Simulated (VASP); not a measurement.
A run of VASP 6.6.1 is set up as follows.

File INCAR:

```
ALGO     = Normal         # electronic algorithm
EDIFF    = 1E-6           # SCF threshold, eV
ENCUT    = 520            # plane-wave cutoff, eV
GGA      = CA             # functional
ISIF     = 2              # what is computed and relaxed
ISMEAR   = 0              # smearing method
LASPH    = True           # aspherical terms in the spheres
LCHARG   = True           # write CHGCAR
LELF     = True           # ELF
LREAL    = False          # projectors in reciprocal space
LVHAR    = True         
LWAVE    = False          # write WAVECAR
NBANDS   = 17             # bands
NELM     = 100            # most SCF steps
PREC     = Accurate       # precision mode
SIGMA    = 0.01           # smearing width, eV
```

Contents of KPOINTS:

```
k-points
0
Gamma
  6 6 6
```

Contents of POSCAR:

```
GeSe
1.0
    3.9717530000      0.0000000000      0.0000000000
    1.9858765000      3.4396389956      0.0000000000
    1.9858765000      1.1465463319      3.2429227448
Ge Se
1 1
Direct
    0.0000000000      0.0000000000      0.0000000000
    0.5000000000      0.5000000000      0.5000000000
```

Potentials or basis: VASP PAW LDA potentials, release 64 (Ge_d, Se).

The run is started by

```console
$ cat potpaw_LDA.64/Ge_d/POTCAR potpaw_LDA.64/Se/POTCAR > POTCAR
$ mpirun -np 1 vasp_std > vasp.out
```

Estimate the pressure.

-3.4 GPa.

What does it give for the band gap on the k mesh?

0.17 eV, direct.

A k mesh can miss the band edges.

Time and hardware: the LDA single point behind this (2 atoms in its input) needed 6.5 s of wall time on one MPI rank of AMD EPYC 9R45 (Zen 5). The host was shared with other jobs, which can slow a run.
